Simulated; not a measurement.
# GaSb (F-43m): notebook

Aim: see how the results for GaSb move with the level of theory and the settings. Levels: r2SCAN0, PBEsol+D4, SVWN5, PBE. Tasks: single point, relaxation of cell and atoms.

Everything below comes from runs of the program. Logs are shortened: lines on timing, memory, paths and dates and some standing lists are left out, and cuts for length are marked.

**Experimental background.**

A printed reference work, data compilation reports, for a bulk crystal of GaSb at 4.2 K: band gap 0.811 eV (direct).

How close the calculation comes is told below.

## Step 1: Starting point

It takes space group F-43m (No. 216, cubic). The conventional cell has a = 6.118 Å, b = 6.118 Å, c = 6.118 Å, α = 90.00°, β = 90.00°, γ = 90.00°. Sb (site symmetry -43m) is surrounded by 4 Ga at 2.65 Å. Ga (site symmetry -43m) is surrounded by 4 Sb at 2.65 Å.

## Step 2: Single point, r2SCAN0, spin-orbit coupling, no magnetisation

Input file input.yaml:

```yaml
crystal:
  lattice:
    - [0.0, 3.059, 3.059]
    - [3.059, 0.0, 3.059]
    - [3.059, 3.059, 0.0]
  atoms:
    - { symbol: Sb, position: [0.75, 0.75, 0.75] }
    - { symbol: Ga, position: [0.0, 0.0, 0.0] }
hamiltonian:
  xc: r2scan0
  pseudopotentials: { kind: paw_fr }
magnetization:
  noncollinear: true
  spin_orbit: true
kpoints:
  mp_grid: { grid: [4, 4, 4] }
scf:
  occupations: { method: fermi_dirac, width: 0.05 }
output:
  forces: true
  stress: true
  eigenvalues: true
  write_density: true
  write_potential: true
  elf: true
  volumetric_format: npy
```

Potentials or basis: built-in PAW.

The run is started by

```sh
$ dft run input.yaml --threads 2 --pin off --max-ram 5632MiB --backend cpu --events-out ev --progress --plain --runs-dir out
```

What it wrote:

```text
Warning: output.stress: scf.convergence.dr2_threshold = 1e-7 eV (the SCF's general default) is looser than the 2e-10 eV advised for a printed stress (1e-10 eV for each atom of the cell: 2). What an SCF threshold leaves in a stress goes as its square root, and in the free energy as the threshold itself, and one threshold admits the most on a small cell: of the crystals measured, under no hybrid functional and no lock of the moments, on runs that ended without the residual-converged pass, on stresses that held no estimate of that error, the worst erred by over 100 MPa in a component at 1e-7 eV an atom and by under 5 at 1e-10. Set scf.convergence.dr2_threshold to 2e-10 eV or tighter. The threshold is an SCF's pass mark: one that does not reach it within its budget of iterations ends unconverged, or closes short of it on a stop that the run arms, and scf.convergence.dr2_threshold's page says what that costs each kind of run
Warning: output.stress: scf.exx.energy_threshold = 1e-6 eV is looser than the 2e-8 eV advised for a stress under a hybrid functional (1e-8 eV for each atom of the cell: 2). Every SCF of the exchange loop can meet its threshold on dr2 while the loop round them stops early: no threshold on dr2 bounds what that leaves in the stress. Set scf.exx.energy_threshold to 2e-8 eV or tighter. The threshold is the loop's pass mark: a loop that does not reach it within its budget of cycles ends unconverged, and scf.exx.energy_threshold's page has the law
Warning: RAYON_NUM_THREADS=2 ignored (pool sized by the plan → 2); use --threads N
Engine: dft, x86_64-unknown-linux-gnu
Pseudopotentials: kind: paw_fr
Pseudopotential: Sb, paw_fr, valence charge 15, recommended cutoff 500 eV (meta_gga), Sb.paw#standard-fr
Pseudopotential: Ga, paw_fr, valence charge 13, recommended cutoff 500 eV (meta_gga), Ga.paw#standard-fr
Functional definition: r2SCAN0
  parameter a = 0.25
  parameter k0 = 0.174
  parameter k1 = 0.065
  parameter a1 = 4.9479
  exchange = (1 - a)*r2scan_x(k0 = k0, k1 = k1, a1 = a1) + a*exact_x
  correlation = r2scan_c
non-collinear run that drives no moment, with spin-orbit: no starting moment large enough to seed its density (crystal.atoms[].spin), no starting occupations that ask for one, no magnetisation constraint and no magnetic field, so the semilocal B_xc is pinned to zero
Crystal: 2 atoms, lattice volume = 57.249 Å³
Basis set: ecut = 500 eV, 1459 PW (Γ), exchange–correlation on 128×128×128 points (64 copies of the dense FFT grid, shifted against one another)
Bands: 36, of which v1, the nominal top of the filled ones, is band 28 counted from 1 (27 counted from 0)
Symmetry: 24 space group operations + 24 with time reversal
Magnetic group: BNS 216.75 (UNI 1577), of the structure as read, at distance tolerance 3.9e-5 Å
k-points: 8 of 64 (time reversal used)
Projection manifold: j_resolved (fully-relativistic pseudo-atomic orbitals)
Non-local potential: Sb, projectors of the file, l = 0: 2, l = 1: 4, l = 2: 4, l = 3: 4
Non-local potential: Ga, projectors of the file, l = 0: 2, l = 1: 4, l = 2: 6, l = 3: 2
PAW form: soft (Blöchl's): semilocal exchange-correlation on the pseudo side does not see the compensation charge
PAW frozen core: Sb, regenerated for the run's functional, and the local potential with it (the file was generated under x = pbe(κ = 0.804, μ = 0.2195149727645171), c = pbe(β = 0.06672455060314922))
PAW frozen core: Ga, regenerated for the run's functional, and the local potential with it (the file was generated under x = pbe(κ = 0.804, μ = 0.2195149727645171), c = pbe(β = 0.06672455060314922))
PAW one-centre angular grid: Sb, 590 points (default); XC on 224 Gauss nodes
PAW one-centre angular grid: Ga, 590 points (default); XC on 224 Gauss nodes
Initial density: superposition of atomic densities (chi_scale 0.1, normalization cell, long waves kept (reshape's long-wave potential 0.00 eV rms))
Initial wavefunctions: pseudopotential atomic-orbital guess
Functional: x = r2scan, c = r2scan; τ floored in thin density (d = 2e-4 eV/Å³), warm-up for x = 0.75 r2scan + 0.25 exact, c = r2scan; τ floored in thin density (d = 2e-4 eV/Å³)
iter 1 solved again at ethr=1.55e-3 eV; its pass at ethr=1.00e-1 eV (dr2=4.33e-1 eV) is discarded
SCF iter   1: F=—  HF=-10276.379692 eV  |F-HF|=—  |Δ(HF+E_count)|=         —  Δρ=3.26e-2  dr2=4.44e-1  dr2_τ=1.11e-3  dr2_m=0.00e0 (ungated)  ethr=1.55e-3  |M|=0.00e0 ∫|m|=0.00e0 μB  |m|>n=0.0e0 m-floor=0.0e0 τ_xc=0.0e0  β_m=0.30  ⟨swp⟩=3.9  Hψ=1683  notcnv=0
preconditioner: auto → none  [insulator: Δε(μ)=0.359 eV  Ē_g=15.508 eV  σ=0.050 eV  W_gap=0.66  n_scr=14 (ndim 8)  ℏωp=20.8 eV  f_vac=0.007  D(μ)=0.42/eV (n_scr^D=0)]
SCF iter   2: F=—  HF=-10276.394647 eV  |F-HF|=—  |Δ(HF+E_count)|=   1.50e-2  Δρ=2.31e-2  dr2=1.93e-1  dr2_τ=4.46e-4  dr2_m=0.00e0 (ungated)  ethr=1.55e-3  |M|=0.00e0 ∫|m|=0.00e0 μB  |m|>n=0.0e0 m-floor=0.0e0 τ_xc=0.0e0  β_m=0.57  ⟨swp⟩=3.1  Hψ=598  notcnv=0
iter 3 solved again at ethr=2.51e-5 eV; its pass at ethr=6.89e-4 eV (dr2=7.02e-3 eV) is discarded
SCF iter   3: F=—  HF=-10276.416452 eV  |F-HF|=—  |Δ(HF+E_count)|=   2.18e-2  Δρ=3.92e-3  dr2=6.65e-3  dr2_τ=3.82e-5  dr2_m=0.00e0 (ungated)  ethr=2.51e-5  |M|=0.00e0 ∫|m|=0.00e0 μB  |m|>n=0.0e0 m-floor=0.0e0 τ_xc=0.0e0  β_m=0.54  ⟨swp⟩=4.0  Hψ=1449  notcnv=0
SCF iter   4: F=—  HF=-10276.415108 eV  |F-HF|=—  |Δ(HF+E_count)|=   1.34e-3  Δρ=1.01e-3  dr2=2.77e-4  dr2_τ=1.01e-6  dr2_m=0.00e0 (ungated)  ethr=2.38e-5  |M|=0.00e0 ∫|m|=0.00e0 μB  |m|>n=0.0e0 m-floor=0.0e0 τ_xc=0.0e0  β_m=0.59  ⟨swp⟩=4.0  Hψ=799  notcnv=0
SCF iter   5: F=—  HF=-10276.415138 eV  |F-HF|=—  |Δ(HF+E_count)|=   2.94e-5  Δρ=3.37e-4  dr2=2.20e-5  dr2_τ=2.28e-7  dr2_m=0.00e0 (ungated)  ethr=9.90e-7  |M|=0.00e0 ∫|m|=0.00e0 μB  |m|>n=0.0e0 m-floor=0.0e0 τ_xc=0.0e0  β_m=0.65  ⟨swp⟩=4.0  Hψ=779  notcnv=0
[... 19 lines left out ...]
SCF iter   6: F=—  HF=-10274.146282 eV  |F-HF|=—  |Δ(HF+E_count)|=   7.61e-5  Δρ=5.65e-5  dr2=2.67e-5  dr2_τ=2.21e-8  dr2_m=0.00e0 (ungated)  ethr=3.63e-9  |M|=0.00e0 ∫|m|=0.00e0 μB  |m|>n=0.0e0 m-floor=0.0e0 τ_xc=0.0e0  β_m=0.65  ⟨swp⟩=4.6  Hψ=1028  notcnv=0
SCF iter   7: F=—  HF=-10274.146441 eV  |F-HF|=—  |Δ(HF+E_count)|=   1.59e-4  Δρ=2.07e-4  dr2=1.35e-5  dr2_τ=1.83e-8  dr2_m=0.00e0 (ungated)  ethr=3.08e-9  |M|=0.00e0 ∫|m|=0.00e0 μB  |m|>n=0.0e0 m-floor=0.0e0 τ_xc=0.0e0  β_m=0.65  ⟨swp⟩=5.0  Hψ=1011  notcnv=0
SCF iter   8: F=-10274.146438 eV  HF=-10274.146438 eV  |F-HF|=9.01e-9  |Δ(HF+E_count)|=   3.83e-6  Δρ=1.05e-5  dr2=1.07e-7  dr2_τ=1.04e-10  dr2_m=0.00e0 (ungated)  ethr=3.08e-9  |M|=0.00e0 ∫|m|=0.00e0 μB  |m|>n=0.0e0 m-floor=0.0e0 τ_xc=0.0e0  ⟨swp⟩=4.0  Hψ=786  notcnv=0
SCF 2 stopped early in 8 iterations: F = -10274.146438 eV  dr2 = 1.07e-7
hybrid outer 1: dexx = +7.658e-3 eV, tail = 2.61e-5 eV
Projection manifold: j_resolved (fully-relativistic pseudo-atomic orbitals)
Frozen-core exchange: fock
SCF iter   1: F=—  HF=-10274.146114 eV  |F-HF|=—  |Δ(HF+E_count)|=         —  Δρ=4.70e-5  dr2=8.20e-6  dr2_τ=6.89e-9  dr2_m=0.00e0 (ungated)  ethr=4.65e-7  |M|=0.00e0 ∫|m|=0.00e0 μB  |m|>n=0.0e0 m-floor=0.0e0 τ_xc=0.0e0  β_m=0.30  ⟨swp⟩=3.9  Hψ=687  notcnv=0
preconditioner: auto → none  [insulator: Δε(μ)=1.489 eV  Ē_g=18.178 eV  σ=0.050 eV  W_gap=1.00  n_scr=14 (ndim 8)  ℏωp=20.8 eV  f_vac=0.095  D(μ)=0.00/eV (n_scr^D=0)]
SCF iter   2: F=—  HF=-10274.146114 eV  |F-HF|=—  |Δ(HF+E_count)|=   9.31e-8  Δρ=1.68e-5  dr2=7.61e-6  dr2_τ=6.33e-10  dr2_m=0.00e0 (ungated)  ethr=2.95e-9  |M|=0.00e0 ∫|m|=0.00e0 μB  |m|>n=0.0e0 m-floor=0.0e0 τ_xc=0.0e0  β_m=0.54  ⟨swp⟩=4.0  Hψ=826  notcnv=0
SCF iter   3: F=—  HF=-10274.146244 eV  |F-HF|=—  |Δ(HF+E_count)|=   1.30e-4  Δρ=2.82e-5  dr2=1.09e-6  dr2_τ=9.82e-10  dr2_m=0.00e0 (ungated)  ethr=2.80e-10  |M|=0.00e0 ∫|m|=0.00e0 μB  |m|>n=0.0e0 m-floor=0.0e0 τ_xc=0.0e0  β_m=0.54  ⟨swp⟩=4.2  Hψ=1046  notcnv=0
SCF iter   4: F=—  HF=-10274.146244 eV  |F-HF|=—  |Δ(HF+E_count)|=   3.88e-7  Δρ=6.20e-6  dr2=1.12e-7  dr2_τ=7.73e-11  dr2_m=0.00e0 (ungated)  ethr=2.80e-10  |M|=0.00e0 ∫|m|=0.00e0 μB  |m|>n=0.0e0 m-floor=0.0e0 τ_xc=0.0e0  β_m=0.64  ⟨swp⟩=4.0  Hψ=880  notcnv=0
SCF iter   5: F=—  HF=-10274.146244 eV  |F-HF|=—  |Δ(HF+E_count)|=   5.88e-9  Δρ=1.19e-6  dr2=8.62e-8  dr2_τ=3.83e-12  dr2_m=0.00e0 (ungated)  ethr=8.09e-11  |M|=0.00e0 ∫|m|=0.00e0 μB  |m|>n=0.0e0 m-floor=0.0e0 τ_xc=0.0e0  β_m=0.68  ⟨swp⟩=3.0  Hψ=583  notcnv=0
SCF iter   6: F=—  HF=-10274.146244 eV  |F-HF|=—  |Δ(HF+E_count)|=   4.85e-7  Δρ=7.07e-6  dr2=4.79e-8  dr2_τ=4.65e-11  dr2_m=0.00e0 (ungated)  ethr=1.00e-12  |M|=0.00e0 ∫|m|=0.00e0 μB  |m|>n=0.0e0 m-floor=0.0e0 τ_xc=0.0e0  β_m=0.68  ⟨swp⟩=5.2  Hψ=1086  notcnv=0
SCF iter   7: F=-10274.146244 eV  HF=-10274.146244 eV  |F-HF|=4.73e-11  |Δ(HF+E_count)|=   1.71e-8  Δρ=3.33e-7  dr2=5.23e-10  dr2_τ=1.23e-12  dr2_m=0.00e0 (ungated)  ethr=1.00e-12  |M|=0.00e0 ∫|m|=0.00e0 μB  |m|>n=0.0e0 m-floor=0.0e0 τ_xc=0.0e0  ⟨swp⟩=5.0  Hψ=1002  notcnv=0
SCF 3 converged in 7 iterations: F = -10274.146244 eV  dr2 = 5.23e-10
  Residual-converged pass: ⟨swp⟩=1.1  Hψ=290  notcnv=0  max |occ|·‖R‖ = 1.1e-6 eV (tolerance 2.4e-6 eV)  dr2=5.23e-10  dr2_τ=1.23e-12  dr2_m=0.00e0 (ungated)  dr2_onsite=1.97e-10  max |Δocc| = 2.9e-16
hybrid outer 2: dexx = +7.993e-7 eV, tail = 1.29e-8 eV, Δε = 2.50e-3 eV (about 6.91e-5 eV left of the loop's levels)
hybrid SCF converged: 2 outer / 15 inner (+9 warm-up), last move |dexx| = 7.99e-7 eV, tail = 1.29e-8 eV
Magnetization: |M| = 0.0000 μB,  M = (+0.0000, +0.0000, +0.0000) μB
Absolute magnetization: 0.0000 μB (∫|m|)
  site 0: m = (+0.0000, +0.0000, +0.0000) μB, |m| = 0.0000 μB  (R = 1.09 Å)
  site 1: m = (+0.0000, +0.0000, +0.0000) μB, |m| = 0.0000 μB  (R = 1.09 Å)
Free energy (F): -10274.146244 eV
Frozen-core exchange: fock
Harris-Foulkes:  -10274.146244 eV  (|F-HF|=4.73e-11)
Internal energy: -10274.146244 eV  (E = F + TS)
E sigma→0 (E₀):  -10274.146244 eV
Entropy (-TS):   -0.000000 eV (-0.000 meV/atom)
Fermi energy:    7.940346 eV
--- Per-component energies (eV) ---
  E_band       = -346.883508
  E_kinetic    = 321.641828
  E_local      = -3920.908004  (includes V_loc(G=0)·N_el)
  E_nonlocal   = 791.847050
  E_hartree    = 1810.991856
  E_xc         = -147.027169
  E_vxc        = -123.861515  (∫ρ·V_xc dr)
  E_exx        = -100.374553  (= α·E_x^exact, valence–valence)
  E_paw        = -6536.441056  (= ΣΔE_a)
  E_vpaw       = -843.572081  (= ΣTr[D̂ρ^β])
  E_aug_tail   = -0.000045  (compensation charges beyond the density's cutoff)
  E_vtau       = 6.734760  (kinetic-family band-sum trace: ∫τ·v_τ [+ j·A + Jᵃ·Aᵃ] dr)
  E_ewald      = -2493.919138
  E_core_change = 0.042986  (= ΣΔE_core)
  E_smearing   = -0.000000  (= −TS)
  E_closure    = -0.000000  (closes the sum)
  Σ components = -10274.146244   (vs F -10274.146244, Δ=0.00e0)
--- Forces (eV/Å), atoms counted from 1 ---
  atom   1  Sb     0.00000000    -0.00000000     0.00000000
  atom   2  Ga    -0.00000000     0.00000000     0.00000000
  max |Σ_I F_I| component: 4.63e-18 eV/Å
--- Stress (GPa, compression-positive) ---
       -0.458851      -0.000000      -0.000000
       -0.000000      -0.458851       0.000000
       -0.000000       0.000000      -0.458851
  P = ⅓ Tr σ = -0.4589 GPa (-4.589 kbar)
--- Band table (eV; the first three rows and the last of 8) ---
  k-point 0: bands = ["-25.3294", "-25.3294", "-25.3294", "-25.3294", "-24.0747", "-24.0747", "-24.0574", "-24.0574", "-24.0574", "-24.0574", "-11.5432", "-11.5432", "-11.5432", "-11.5432", "-11.0885", "-11.0885", "-11.0512", "-11.0512", "-11.0512", "-11.0512", "-6.0557", "-6.0557", "6.4089", "6.4089", "7.1858", "7.1858", "7.1858", "7.1858", "8.6758", "8.6758", "11.0193", "11.0193", "11.2462", "11.2462", "11.2462", "11.2462"]
  k-point 1: bands = ["-25.3290", "-25.3290", "-25.3281", "-25.3281", "-24.0733", "-24.0733", "-24.0575", "-24.0575", "-24.0556", "-24.0555", "-11.5447", "-11.5441", "-11.5441", "-11.5397", "-11.0870", "-11.0870", "-11.0563", "-11.0563", "-11.0497", "-11.0446", "-5.3530", "-5.3530", "2.5413", "2.5413", "5.9183", "5.9183", "6.3821", "6.3827", "9.2420", "9.2420", "12.0427", "12.0427", "12.2121", "12.2208", "13.9820", "13.9820"]
  k-point 2: bands = ["-25.3286", "-25.3286", "-25.3267", "-25.3267", "-24.0718", "-24.0718", "-24.0576", "-24.0576", "-24.0537", "-24.0537", "-11.5454", "-11.5454", "-11.5413", "-11.5413", "-11.0850", "-11.0850", "-11.0616", "-11.0616", "-11.0430", "-11.0430", "-4.1793", "-4.1793", "-0.2320", "-0.2320", "5.3915", "5.3915", "5.8399", "5.8399", "8.7954", "8.7954", "12.1754", "12.1754", "12.2878", "12.2878", "15.1300", "15.1300"]
  k-point 7: bands = ["-25.3281", "-25.3269", "-25.3269", "-25.3262", "-24.0718", "-24.0701", "-24.0555", "-24.0552", "-24.0550", "-24.0545", "-11.5625", "-11.5480", "-11.5329", "-11.5275", "-11.1056", "-11.0666", "-11.0627", "-11.0543", "-11.0455", "-11.0421", "-3.1628", "-3.1537", "-0.6149", "-0.4876", "2.9433", "3.3122", "3.4496", "3.4689", "12.1148", "12.5206", "12.7580", "12.8194", "13.0882", "13.1773", "13.3078", "13.3233"]
```

Wall time 97 s (2 threads of Intel Xeon at 2.60GHz (Ice Lake), shared host); peak memory 1.7 GiB.

What came out:

| Item | Value |
| --- | --- |
| Free energy | -10274.1462 eV |
| Pressure | -0.5 GPa |
| Band gap on the k mesh | 1.49 eV, direct |

Levels at points of the mesh, in eV from the valence-band top:
| k point | band 26 | band 27 | band 28 | band 29 | band 30 | band 31 |
| --- | --- | --- | --- | --- | --- | --- |
| (0.00, 0.00, 0.00) | 0.00 | 0.00 | 0.00 | 1.49 | 1.49 | 3.83 |
| (0.00, 0.00, -0.50) | -1.79 | -1.35 | -1.35 | 1.61 | 1.61 | 4.99 |
| (0.00, -0.50, -0.50) | -3.33 | -3.04 | -3.04 | 1.99 | 1.99 | 2.32 |

Caveat: the k mesh is coarse (spacing up to 0.44 Å⁻¹), so the values aren't converged, least of all with exact exchange; the PAW data sets come from PBE, with cores solved anew for the run's functional, which leaves a small shift of forces and pressure; the thresholds are loose for stress.

(Part 1 of 2 ends here.)
